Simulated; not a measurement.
A plane-wave DFT run (scalar-relativistic PAW potentials unless the input names others): input and command.

```yaml
crystal:
  lattice:
    - [3.199743521, 0.0, 0.0]
    - [-1.5998717605, 2.7710591747, 0.0]
    - [0.0, 0.0, 5.3056159549]
  atoms:
    - { symbol: B, position: [0.6666666667, 0.3333333333, 0.5003791149] }
    - { symbol: B, position: [0.3333333333, 0.6666666667, 0.0003791149] }
    - { symbol: P, position: [0.6666666667, 0.3333333333, 0.8746208851] }
    - { symbol: P, position: [0.3333333333, 0.6666666667, 0.3746208851] }
basis:
  ecutwfc: 420
kpoints:
  mp_grid: { grid: [12, 12, 6] }
hamiltonian:
  xc: pbe
scf:
  occupations: { method: fixed }
  convergence: { dr2_threshold: 0.0 }
  max_iter: 75
output:
  forces: true
  eigenvalues: true
  stress: true
```

```bash
dft run input.yaml --threads 1 --pin off --max-ram 3072MiB --backend cpu --events-out ev --progress --plain --runs-dir out
```

Question: Will this input run?

Answer: The program refuses it, because of an SCF threshold below what rounding errors let most runs reach (scf.convergence.dr2_threshold: not typed → 0.0). Without that key it is accepted.

Abridged log:
```
Error: invalid value for `scf.convergence.dr2_threshold`: must be finite and > 0; got 0 eV
```